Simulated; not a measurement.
The system is MoPt.

```
Pt Mo
1.0
     2.82147    0.00000    0.00000
    -1.41074    2.44347    0.00000
     0.00000    0.00000    4.52709
Pt Mo
1 1
Direct
  0.33333 0.66667 0.50000
  0.66667 0.33333 0.00000
```

The cell comes from a database or a generator and needn't be the stable form of this composition.

| Property | Result |
| --- | --- |
| Program | unnamed code |
| Task | single point |
| Functional | PBE |
| Potentials or basis | all-electron LAPW, scalar-relativistic |
| Cutoff | 260 eV (chosen from the basis error) |
| Basis error allowed | 0.001 eV/atom |
| k mesh | 11 × 11 × 6 |
| Occupations | fermi-dirac, width 0.05 eV |
| Spin | no spin polarisation |

On this cell: pressure -1.9 GPa; largest force under 0.003 eV/Å; band gap on the k mesh none (metal or under the smearing width).

The same run follows on a disturbed copy (atoms moved at random, drawn with an rms of 0.05 Å):

```
Pt Mo
1.0
     2.82147    0.00000    0.00000
    -1.41074    2.44347    0.00000
     0.00000    0.00000    4.52709
Pt Mo
1 1
Direct
  0.34047 0.67030 0.50350
  0.67742 0.33100 0.01314
```

What does the disturbed cell give?

The energy (extrapolated to zero smearing) moves by +5.4 meV/atom; pressure -1.6 GPa; largest force 0.449 eV/Å; band gap on the k mesh none (metal or under the smearing width).

Forces on the atoms (eV/Å):
```
Pt   0.093 -0.072  0.434
Mo  -0.093  0.072 -0.434
```

Stress tensor (GPa, compression positive):
```
-2.28  0.25  0.10
 0.25 -1.88 -0.08
 0.10 -0.08 -0.60
```

Of two timed runs behind this (PBE single point; inputs of 2 atoms), the shorter took 50 s of wall time and the longer 4.4 min, on one thread of Intel Xeon Platinum 8259CL (Skylake/Cascade Lake). Launch command: `dft run input.yaml --threads 1 --pin off --max-ram 3072MiB --backend cpu --events-out ev --progress --plain --runs-dir out`. The hosts were shared, and the program was a development build.
